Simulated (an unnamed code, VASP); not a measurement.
# Al35N36 (V_Al): VASP beside the unnamed code

Wanted: the spread between two codes on one cell, functional and k mesh. The cell is taken from a series of runs on this material, whose earlier steps may have relaxed, scaled, displaced or heated it; both programs get it as it stands.

Calculated with the unnamed code; plane waves, with VASP 6.6.1 beside it; r2SCAN.

### 1. Set-up

The cell holds 71 atoms: 35 Al and 36 N. Cell: a = 9.459 Å, b = 9.459 Å, c = 10.106 Å, α = 90.0°, β = 90.0°, γ = 120.0°. It derives from AlN (AlN (P6_3mc)). Nearest the centre at fractional (0.444, 0.556, 0.500): N52 at 2.08 Å, N56 at 2.19 Å, N40 at 2.20 Å, N55 at 2.21 Å, Al17 at 3.08 Å, Al29 at 3.13 Å, Al14 at 3.13 Å, N53 at 3.13 Å.

Coordinates:

```xyz
71
Lattice="9.4594 0.0000 0.0000 -4.7297 8.1920 0.0000 0.0000 0.0000 10.1058" Properties=species:S:1:pos:R:3 pbc="T T T"
Al    1.5823    0.9094    2.5156
Al    0.0138    1.7788    5.0562
Al    1.5853    0.9046    7.5752
Al    0.0027    1.8051   10.0961
Al    0.0001    3.6376    2.4709
Al   -1.6088    4.5770    5.0668
Al   -0.0397    3.6126    7.5894
Al   -1.5870    4.5524   10.0974
Al   -1.5756    6.3688    2.5111
Al   -3.1534    7.2798    5.0423
Al   -1.5791    6.3709    7.5824
Al   -3.1533    7.2798   10.1025
Al    4.7246    0.9109    2.5214
Al    3.1490    1.8418    5.0433
Al    4.7317    0.9120    7.5712
Al    3.1542    1.8148   10.1030
Al    3.1526    3.6394    2.5590
Al    3.1960    3.6141    7.5677
Al    1.5834    4.5450   10.0887
Al    1.5779    6.3702    2.4705
Al   -0.0401    7.2941    5.0667
Al    1.5795    6.4171    7.5900
Al   -0.0087    7.2873   10.0974
Al    7.8867    0.9060    2.5175
Al    6.3087    1.8169    5.0365
Al    7.8822    0.9084    7.5705
Al    6.3068    1.8181   10.1018
Al    6.3016    3.6420    2.5212
Al    4.7071    4.5411    5.0431
Al    6.3039    3.6353    7.5713
Al    4.7335    4.5497   10.1035
Al    4.7316    6.3640    2.5156
Al    3.1945    7.2879    5.0565
Al    4.7371    6.3634    7.5755
Al    3.1661    7.2843   10.0961
N     1.5801    0.9010    4.4433
N     0.0057    1.8065    1.9006
N     1.5762    0.9055    9.4925
N     0.0062    1.8107    6.9727
N    -0.2304    3.5109    4.3550
N    -1.5815    4.5535    1.9005
N    -0.0106    3.6328    9.5102
N    -1.5751    4.5514    6.9780
N    -1.5821    6.3728    4.4436
N    -3.1496    7.2776    1.9180
N    -1.5811    6.3720    9.4949
N    -3.1480    7.2765    6.9683
N     4.7340    0.8965    4.4443
N     3.1525    1.8116    1.9057
N     4.7303    0.9114    9.4912
N     3.1593    1.8061    6.9741
N     3.2919    3.5590    4.4051
N     1.5778    4.5482    1.9144
N     3.1602    3.6348    9.4997
N     1.5776    4.5488    7.2570
N     1.5730    6.6335    4.3551
N    -0.0064    7.2820    1.9009
N     1.5761    6.3820    9.5110
N    -0.0009    7.2772    6.9782
N     7.8903    0.9037    4.4431
N     6.3106    1.8159    1.9196
N     7.8802    0.9096    9.4889
N     6.3123    1.8148    6.9662
N     6.3182    3.6412    4.4442
N     4.7357    4.5532    1.9063
N     6.3042    3.6363    9.4915
N     4.7432    4.5498    6.9739
N     4.7375    6.3700    4.4434
N     3.1661    7.2808    1.9008
N     4.7318    6.3707    9.4928
N     3.1626    7.2777    6.9731
```

### 2. The unnamed code: single point, r2SCAN

The unnamed code runs on its PAW soft_1 files.

A single point takes one fixed geometry, so differences don't come from the geometry; what else differs is listed under the comparison.

Input file input.yaml:

```yaml
crystal:
  checkpoint: "../q0_M1.relax.run"
  host: checkpoint
basis:
  ecutwfc: 500
  xc_grid: 2
hamiltonian:
  xc: r2scan
  pseudopotentials: { kind: paw, paw: { folder: soft_1 } }
kpoints:
  mp_grid: { grid: [2, 2, 2], shift: [0.5, 0.5, 0.5] }
magnetization:
  spin_polarized: true
  initial_magnetization: 1
  spin_locking: { lock_magnetization: hard }
scf:
  occupations: { method: fermi_dirac, width: 0.01 }
  max_iter: 60
output:
  forces: true
  eigenvalues: true
  charged_corrections:
    epsilon: [4.49, 4.49, 4.72]
    static_epsilon: [8.15, 8.15, 9.65]
    defect_position: [0.444444, 0.555556, 0.499602]
  eigenstates: { localisation: true }
  populations: true
  efg: {}
  band_densities: [{ bands: [v1, v1] }, { bands: [c1, c1] }]
  write_density: true
  write_potential: true
  volumetric_format: npy
  elf: true
checkpoint:
  read: "../q0_M1.relax.run"
  write: "../q0_M1.point.run"
  compress: false
  write_wavefunctions: false
  write_every: 100000
```

Command:

```bash
> dft run input.yaml --threads 8 --pin off --max-ram 15073MiB --backend cpu --events-out ev --progress --plain --runs-dir out
```

Numbers of over 12 decimals in the logs are rounded to 6 here.

Output:

```text
Warning: This run holds its total moment fixed (magnetization.spin_locking.lock_magnetization: hard) and mixes its density by anderson or broyden (scf.mixing.algorithm, typed or taken by auto). Slabs with a fixed moment have converged under broyden above another state at the same moment, at the default mixing steps and at smaller ones, and under scf.lower_state_search: standard, light or off a state that such a mixer [...]
crystal.checkpoint: the structure is that of <dir>, a `relax` run, at its step 11: its result, under r2scan at a charge of 0 e; 71 atoms read, 0 with a starting moment; crystal.structure_sha256 for this input is
Engine: dft, aarch64-unknown-linux-gnu
Pseudopotentials: kind: paw
Pseudopotential: Al, paw, valence charge 3, recommended cutoff 500 eV (meta_gga), soft_1/Al.paw
Pseudopotential: N, paw, valence charge 5, recommended cutoff 500 eV (meta_gga), soft_1/N.paw
Functional definition: r2SCAN
  parameter k0 = 0.174
  parameter k1 = 0.065
  parameter a1 = 4.9479
  exchange = r2scan_x(k0 = k0, k1 = k1, a1 = a1)
  correlation = r2scan_c
Crystal: 71 atoms, lattice volume = 783.115 Å³
Basis set: ecut = 500 eV, 19945 PW (Γ), exchange–correlation on 144×144×150 points (8 copies of the dense FFT grid, shifted against one another)
Bands: 214, of which v1, the nominal top of the filled ones, is band 143 counted from 1 (142 counted from 0)
Symmetry: 1 space group operations
Space group: P1 (ITA 1), of the structure as read, at distance tolerance 9.2e-5 Å
Magnetic group: BNS 1.1 (UNI 1), of the structure as read, at distance tolerance 9.2e-5 Å
k-points: 4 of 8 (time reversal used)
Non-local potential: Al, projectors of the file, l = 0: 2, l = 1: 2, l = 2: 1
Non-local potential: N, projectors of the file, l = 0: 2, l = 1: 2, l = 2: 1
PAW form: soft (Blöchl's): semilocal exchange-correlation on the pseudo side does not see the compensation charge
PAW frozen core: Al, regenerated for the run's functional (the file was generated under x = pbe(κ = 0.804, μ = 0.219515), c = pbe(β = 0.066725))
PAW frozen core: N, regenerated for the run's functional (the file was generated under x = pbe(κ = 0.804, μ = 0.219515), c = pbe(β = 0.066725))
PAW one-centre angular grid: Al, 302 points (default); XC on 160 Gauss nodes
PAW one-centre angular grid: N, 302 points (default); XC on 160 Gauss nodes
Initial density: read from a saved state, or passed on in memory by an earlier SCF of this step, an earlier step, the calling program or the single point that the run made first
Stability of the state it starts from, as read at its close in the collinear treatment: not read, because the mixer in use, unlike msr1, does not test its closes by its own steps (another_mixer); its run was given moments
Starting moments: Σ|m| = 1 μB on 71 of 71 sites; this step starts from the density that it was given
Initial wavefunctions: pseudopotential atomic-orbital guess — the wavefunctions supplied were not used: k-point sampling differs
Functional: x = r2scan, c = r2scan; τ floored in thin density (d = 2e-4 eV/Å³)
iter 1 solved again at ethr=1.15e-5 eV; its pass at ethr=3.10e-3 eV (dr2=3.28e-2 eV) is discarded
SCF iter   1: F=—  HF=-32874.680014 eV  |F-HF|=—  |Δ(HF+E_count)|=         —  Δρ=1.43e-3 (↑7.52e-4 ↓1.43e-3)  dr2=3.12e-2  dr2_τ=4.70e-4  dr2_m=2.75e-3  M=1.000 μB ∫|m|=3.159 μB  β_m=1.20  ethr=1.15e-5  ⟨swp⟩=9.8  Hψ=12669  notcnv=0  defer=1
preconditioner: auto → Resta (q_TF=auto, 2.305 Å⁻¹)  ε∞=3.7  [insulator: Δε(μ)=0.734 eV  Ē_g=13.712 eV  σ=0.010 eV  W_gap=1.00  n_scr=162 (ndim 8)  ℏωp=22.4 eV  f_vac=0.001  D(μ)=0.00/eV (n_scr^D=0)  ε∞_Penn≈3.7]
spin=Collinear: Resta preconditioning applied to the charge; magnetization (m = ρ↑ − ρ↓) channel mixes plain (no charge-response kernel on spin).
SCF iter   2: F=—  HF=-32874.681440 eV  |F-HF|=—  |Δ(HF+E_count)|=   1.43e-3  Δρ=8.97e-4 (↑5.87e-4 ↓8.97e-4)  dr2=1.63e-2  dr2_τ=1.19e-4  dr2_m=7.63e-4  M=1.000 μB ∫|m|=3.180 μB  β_m=1.20  ethr=1.10e-5  ⟨swp⟩=4.0  Hψ=3256  notcnv=0  κ⁻¹=1.0e0(r=1)
SCF iter   3: F=—  HF=-32874.680659 eV  |F-HF|=—  |Δ(HF+E_count)|=   7.81e-4  Δρ=4.39e-4 (↑4.39e-4 ↓3.76e-4)  dr2=4.41e-3  dr2_τ=4.51e-5  dr2_m=2.50e-5  M=1.000 μB ∫|m|=3.203 μB  β_m=1.20  ethr=5.71e-6  ⟨swp⟩=4.6  Hψ=3523  notcnv=0  κ⁻¹=1.5e-1(r=2)
[...]
k-point 1 ↑: bands = [... 139 lower, 5.7698, 5.8482, 5.9224, 6.4284, 7.5743, 11.9480, 12.0484, 12.1299, ... 67 higher]
  k-point 2 ↑: bands = [... 139 lower, 5.7642, 5.9154, 5.9563, 6.3787, 7.5514, 11.4065, 11.9669, 12.2627, ... 67 higher]
  k-point 3 ↓: bands = [... 139 lower, 5.9518, 5.9636, 6.6578, 7.5217, 7.9929, 11.4199, 11.9942, 12.2644, ... 67 higher]
--- Löwdin populations: 71 sites ---
  site symbol       q [e]    m [muB]
     0     Al      1.8815     0.0001
     1     Al      1.8744    -0.0172
     2      N      6.0543     0.0016
     3      N      6.0523     0.0052
     4     Al      1.8792    -0.0005
     5     Al      1.8834     0.0000
     6      N      6.0522     0.0009
     7      N      6.0541     0.0004
     8     Al      1.8719    -0.0156
     9     Al      1.8758    -0.0212
    10      N      5.7700     0.7813
    11      N      6.0521     0.0059
    12     Al      1.8710     0.0189
    13     Al      1.8826     0.0000
    14      N      6.0415    -0.0501
    15      N      6.0555    -0.0001
    16     Al      1.8791     0.0002
    17     Al      1.8828    -0.0007
    18      N      6.0560     0.0031
    19      N      6.0515    -0.0002
    20     Al      1.8795    -0.0006
    21     Al      1.8811    -0.0000
    22      N      6.0529     0.0020
    23      N      6.0509    -0.0005
[...]
63     Al      1.8815     0.0001
    64     Al      1.8743    -0.0172
    65      N      6.0544     0.0016
    66      N      6.0524     0.0053
    67     Al      1.8791    -0.0005
    68     Al      1.8834     0.0000
    69      N      6.0522     0.0009
    70      N      6.0541     0.0004
  spilling = 0.008340 (of n_electrons = 285.000000)
--- Band densities, each state counted as filled ---
  window                                       electrons  max residual (eV)  cut levels
  bands: [v1, v1]                    1.000000 + 1.000000             4.5e-4           0
  bands: [c1, c1]                    1.000000 + 1.000000             4.7e-4           0
```

The job ended after 5 min (8 threads of Arm Neoverse N1, shared host; peak memory 7.4 GiB).

### 3. VASP: single point, r2SCAN

The same cell, functional, mesh and smearing now go to VASP, with its own data sets.

Lines of VASP's logs that name or quote its potential files are left out.

Input file INCAR:

```
SYSTEM = Al35N36
PREC = Accurate
ENCUT = 580
EDIFF = 1E-06
NELM = 200
ISMEAR = -1
SIGMA = 0.01
LREAL = Auto
ALGO = Normal
METAGGA = R2SCAN
LASPH = .TRUE.
NBANDS = 192
ISPIN = 2
MAGMOM = -0 -0 -0 -0 -0 -0 0 -0 -0 -0 -0 0 -0 0 0 -0 -0 0 0 -0 -0 0 -0 -0 -0 0 -0 -0 0 0 -0 -0 -0 -0 -0 0 0 0 0 0.52 0 -0.04 -0 0 -0 0 -0 0.06 -0 -0 0 0.16 0.01 -0.04 -0.56 0.52 0 -0.04 -0 0.06 -0 -0 -0 0.06 -0 -0 0 0 0 0 0
LORBIT = 11
LWAVE = .FALSE.
LCHARG = .FALSE.
ISIF = 2
ISYM = 0
NUPDOWN = 1
GGA_COMPAT = .FALSE.
LMIXTAU = .TRUE.
KPAR = 4
```

Input file POSCAR:

```
Al35N36
1.0
    9.4593590190      0.0000000873      0.0000000000
   -4.7296795851      8.1920451703      0.0000000000
    0.0000000000      0.0000000000     10.1058248848
Al N
35 36
Direct
    0.2227760271      0.1110075839      0.2489276919
    0.1100242769      0.2171374193      0.5003283979
    0.2227978907      0.1104244321      0.7495832498
    0.1104592552      0.2203441650      0.9990397541
    0.2220380169      0.4440453415      0.2445013193
    0.1092779244      0.5587080990      0.5013776730
    0.2163007922      0.4409862427      0.7509900310
    0.1100846618      0.5557092343      0.9991655363
    0.2221528729      0.7774362588      0.2484849877
    0.1109650264      0.8886469167      0.4989528758
    0.2219092650      0.7776901303      0.7502970378
    0.1109725198      0.8886416467      0.9996755463
    0.5550603250      0.1111886818      0.2494999218
    0.4453142713      0.2248336607      0.4990466040
    0.5558762411      0.1113220114      0.7491921974
    0.4442133001      0.2215307198      0.9997231577
    0.5554028984      0.4442556637      0.2532158778
    0.5584517426      0.4411708778      0.7488410664
    0.4447936483      0.5548078702      0.9983089156
    0.5556106339      0.7776019387      0.2444643150
    0.4409577753      0.8903895950      0.5013656349
    0.5586373864      0.7833283313      0.7510508671
    0.4438640967      0.8895578896      0.9991658183
    0.8890379879      0.1105934982      0.2491096001
    0.7778242613      0.2217901487      0.4983808860
    0.8887101205      0.1108833066      0.7491187372
    0.7776969359      0.2219330585      0.9995976520
    0.8884633422      0.4445721013      0.2494833465
    0.7747841786      0.5543348624      0.4990337316
    0.8882949406      0.4437597195      0.7492010205
    0.7780962597      0.5553825946      0.9997724973
    0.8886281212      0.7768565517      0.2489290987
    0.7825282344      0.8896311345      0.5003554054
    0.8891713203      0.7767762292      0.7496151977
    0.7792985860      0.8891890006      0.9990371686
    0.2220308497      0.1099874014      0.4396805451
    0.1108620964      0.2205181012      0.1880719281
    0.2218950131      0.1105315030      0.9393097942
    0.1111641498      0.2210263563      0.6899726382
    0.1899342443      0.4285758960      0.4309384413
    0.1107317445      0.5558463642      0.1880635319
    0.2206045149      0.4434519035      0.9410609736
    0.1112807158      0.5555927397      0.6904940825
    0.2217142436      0.7779239612      0.4397040321
    0.1112280872      0.8883798501      0.1897899969
    0.2217657164      0.7778241686      0.9395494262
    0.1113246222      0.8882349274      0.6895369889
    0.5551720880      0.1094411976      0.4397769094
    0.4438349389      0.2211364520      0.1885699620
    0.5556852709      0.1112486031      0.9391810850
    0.4442145889      0.2204653225      0.6901051939
    0.5652280086      0.4344448558      0.4358930302
    0.4443992290      0.5552002454      0.1894332349
    0.5559324682      0.4436998120      0.9400217257
    0.4444155488      0.5552694965      0.7181021494
    0.5711598073      0.8097465345      0.4309445861
    0.4437791777      0.8889084925      0.1880965823
    0.5561358294      0.7790459865      0.9411369568
    0.4440661517      0.8883204471      0.6905083152
    0.8892883682      0.1103189614      0.4396613502
    0.7779631020      0.2216701039      0.1899543362
    0.8885764498      0.1110285846      0.9389521746
    0.7780742463      0.2215350142      0.6893223607
    0.8901734570      0.4444819737      0.4397683227
    0.7785420971      0.5558131210      0.1886345830
    0.8883961893      0.4438814187      0.9392066610
    0.7791280138      0.5553914795      0.6900898874
    0.8896122904      0.7775790395      0.4396870988
    0.7790871661      0.8887595961      0.1880944709
    0.8890626646      0.7776681341      0.9393400876
    0.7785258210      0.8883863264      0.6900071558
```

Input file KPOINTS:

```
Points of the shifted mesh
8
Reciprocal
 0.2500000000  0.2500000000  0.2500000000 1
 0.2500000000  0.2500000000  0.7500000000 1
 0.2500000000  0.7500000000  0.2500000000 1
 0.2500000000  0.7500000000  0.7500000000 1
 0.7500000000  0.2500000000  0.2500000000 1
 0.7500000000  0.2500000000  0.7500000000 1
 0.7500000000  0.7500000000  0.2500000000 1
 0.7500000000  0.7500000000  0.7500000000 1
```

PAW data sets: Al and N (PBE family, release 64).

Command:

```bash
> mpirun -np 8 vasp_std
```

Output:

```text
[banner, memory and clock lines left out]
running    8 mpi-ranks, on    1 nodes
[...]
|                                                                             |
|           W    W    AA    RRRRR   N    N  II  N    N   GGGG   !!!           |
|           W    W   A  A   R    R  NN   N  II  NN   N  G    G  !!!           |
|           W    W  A    A  R    R  N N  N  II  N N  N  G       !!!           |
|           W WW W  AAAAAA  RRRRR   N  N N  II  N  N N  G  GGG   !            |
|           WW  WW  A    A  R   R   N   NN  II  N   NN  G    G                |
|           W    W  A    A  R    R  N    N  II  N    N   GGGG   !!!           |
|                                                                             |
|     For optimal performance we recommend to set                             |
|       NCORE = 2 up to number-of-cores-per-socket                            |
|     NCORE specifies how many cores store one orbital (NPAR=cpu/NCORE).      |
|     This setting can greatly improve the performance of VASP for DFT.       |
[...]
|                                                                             |
|     You enforced a specific xc type in the INCAR file but a different       |
|     [... a line on the potential file left out ...]
|     I HOPE YOU KNOW WHAT YOU ARE DOING!                                     |
|                                                                             |

 LDA part: xc-table for (None), standard interpolation
 POSCAR, INCAR and KPOINTS ok, starting setup
[...]
entering main loop
       N       E                     dE             d eps       ncg     rms          rms(c)
DAV:   1     0.116111894015E+04    0.11611E+04   -0.14492E+05  6144   0.151E+03
DAV:   2    -0.669722843682E+03   -0.18308E+04   -0.17585E+04  7664   0.298E+02
DAV:   3    -0.822367669687E+03   -0.15264E+03   -0.15117E+03  7408   0.924E+01
DAV:   4    -0.825156662674E+03   -0.27890E+01   -0.27774E+01  7280   0.130E+01
[...]
DAV:  20    -0.675058024536E+03   -0.16568E-04   -0.15316E-05  6984   0.987E-03    0.379E-03
DAV:  21    -0.675058031329E+03   -0.67934E-05   -0.43473E-06  6256   0.706E-03    0.259E-03
DAV:  22    -0.675058031115E+03    0.21457E-06   -0.36313E-07  3928   0.193E-03
   1 F= -.67505803E+03 E0= -.67505803E+03  d E =-.104630E-10  mag=     1.0000
```

From OUTCAR (step 3):

```text
  FREE ENERGIE OF THE ION-ELECTRON SYSTEM (eV)
  ---------------------------------------------------
  free  energy   TOTEN  =      -675.0580311146 eV

  energy  without entropy=     -675.0580311146  energy(sigma->0) =     -675.05803111

 magnetization (x)
# of ion       s       p       d       tot
------------------------------------------
    1       -0.000  -0.000   0.000  -0.000
    2       -0.003  -0.003   0.000  -0.006
    3       -0.000  -0.000   0.000  -0.000
    4       -0.000  -0.000   0.000  -0.000
    5       -0.003  -0.004   0.000  -0.007
    6       -0.003  -0.005   0.000  -0.008
    7        0.003   0.005   0.000   0.009
    8        0.000  -0.000   0.000  -0.000
    9       -0.000  -0.000   0.000  -0.000
   10       -0.000   0.000   0.000  -0.000
   11       -0.000  -0.000   0.000  -0.000
   12        0.000   0.000   0.000   0.000
   13       -0.000  -0.000   0.000  -0.000
[...]
--------------------------------------------------
tot          0.017   0.671   0.000   0.688
```

The run ends at a pressure of -7.42 GPa, with forces up to 0.14 eV/Å.

### 4. Side by side

Known differences besides the potentials themselves: VASP starts from the moments at which the unnamed code ended; VASP keeps PBE cores, the unnamed code makes them for the functional; the cutoff is 500 eV in the unnamed code and 580 eV in VASP (PREC = Accurate, projectors in real space); site moments are counted in spheres of each program's own size. Total energies have different zeros and are not compared.

The two programs side by side:

```
                             quantity  unnamed  VASP  difference
total moment, fixed by the input (μB)    1.00   1.00        0.00
                   moment on N55 (μB)   -0.56  -0.53       -0.03
                   moment on N56 (μB)    0.52   0.50       +0.02
                   moment on N40 (μB)    0.52   0.50       +0.02
                   moment on N52 (μB)    0.16   0.15       +0.01
                   moment on N60 (μB)    0.06   0.06        0.00
                   moment on N48 (μB)    0.06   0.06        0.00
                   moment on N64 (μB)    0.06   0.06        0.00
```

Forces on 9 of the 71 atoms, those with the largest forces and the largest differences (eV/Å; atoms numbered as in POSCAR):

```
atom         unnamed x, y, z            VASP x, y, z
 Al2    0.012, 0.105, -0.012    0.012, 0.088, -0.007
 Al6   0.042, -0.026, -0.064   0.027, -0.022, -0.054
Al14   -0.041, -0.120, 0.010   -0.035, -0.112, 0.001
Al17   -0.008, 0.003, -0.159   -0.003, 0.000, -0.144
Al21   0.047, -0.032, -0.062   0.034, -0.020, -0.051
Al29     0.089, 0.097, 0.013     0.086, 0.088, 0.005
Al33  -0.082, -0.066, -0.010  -0.068, -0.058, -0.005
 N48    -0.025, 0.095, 0.022    -0.023, 0.082, 0.026
 N52    0.094, -0.063, 0.011    0.087, -0.059, 0.015
```

The forces differ by 4.3 meV/Å r.m.s., which is 12.8 % of the r.m.s. force of 0.034 eV/Å (both taken over all components).

### 5. Summary of results

```
r.m.s. force difference (single point, r2SCAN) : 4.3 meV/Å
```

In words: The r.m.s. force difference is 4.3 meV/Å (single point, r2SCAN), within the 12 meV/Å picked in this series as the mark of a large difference. Such differences can come from data sets, numerical settings and the points named under the comparisons, not from the functional's error against experiment.

[Lines on the potential files, build, host, timing and source positions are cut from VASP's logs without a mark.]

[Logs are printed without paths, hosts, clocks, repeated set-up lines and the standing remarks that a program may print on its own settings, such as how far it seeks lower states.]

[Hosts, paths, dates, database ids (printed as entryN), source tags and the programs' standing remarks are cut or masked in the printed files.]

[VASP runs that did not converge can be left out without a line of their own.]
